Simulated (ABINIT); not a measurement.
A run of ABINIT 10.8.3 (patched build):

run.abi

```
ndtset 2

pp_dirpath "./"
pseudos "Zr.LDA_PW-JTH.xml, Se.LDA_PW-JTH.xml, S.LDA_PW-JTH.xml"

acell 3.7500238339 3.7500238338 6.2348208942 Angstrom
rprim
     1.0000000000     0.0000000000     0.0000000000
    -0.5000000000     0.8660254038     0.0000000000
     0.0000000000     0.0000000000     1.0000000000
ntypat 3
znucl 40 34 16
natom 3
typat 1 2 3
xred
     0.0000000000     0.0000000000     0.0125095500
     0.6666666667     0.3333333333     0.7533784300
     0.3333333333     0.6666666667     0.2341120300

ecut 653.073270 eV
pawecutdg 46.0

ixc -208012
usekden 1
pawxcdev 0

occopt 3
tsmear 0.05 eV

nstep 100
diemix 0.3
optforces 0
optstress 0

iomode 3
prtwf 0
prteig 0
prtebands 0
enunit 1
prtden1 1
prtkden1 1

kptopt1 1
ngkpt1 7 7 4
nshiftk1 1
shiftk1 0.0 0.0 0.0
nband1 16
tolvrs1 1.0e-7

iscf2 -2
getden2 1
getkden2 1
nband2 22
nbdbuf2 4
tolwfr2 1.0e-11
kptopt2 -7
ndivsm2 6
prteig2 1
prtvol2 -3
kptbounds2
     0.0000000000     0.0000000000     0.0000000000
     0.5000000000     0.0000000000     0.0000000000
     0.3333333333     0.3333333333     0.0000000000
     0.0000000000     0.0000000000     0.0000000000
     0.0000000000     0.0000000000     0.5000000000
     0.5000000000     0.0000000000     0.5000000000
     0.3333333333     0.3333333333     0.5000000000
     0.0000000000     0.0000000000     0.5000000000
```

Potentials or basis: JTH PAW LDA v2.0.

The run is started by

```sh
$ abinit run.abi > log 2>&1
```

Hardware: 1 thread of Arm Neoverse N1 (shared host).

Problem. How long does it take, and how much memory?

Solution. Run time: 16 min on 1 thread of Arm Neoverse N1, with other jobs on the host, peak memory 0.22 GiB. Counts: scf iterations 33, mpi ranks 1, k points 28, bands 16, plane waves 2898.
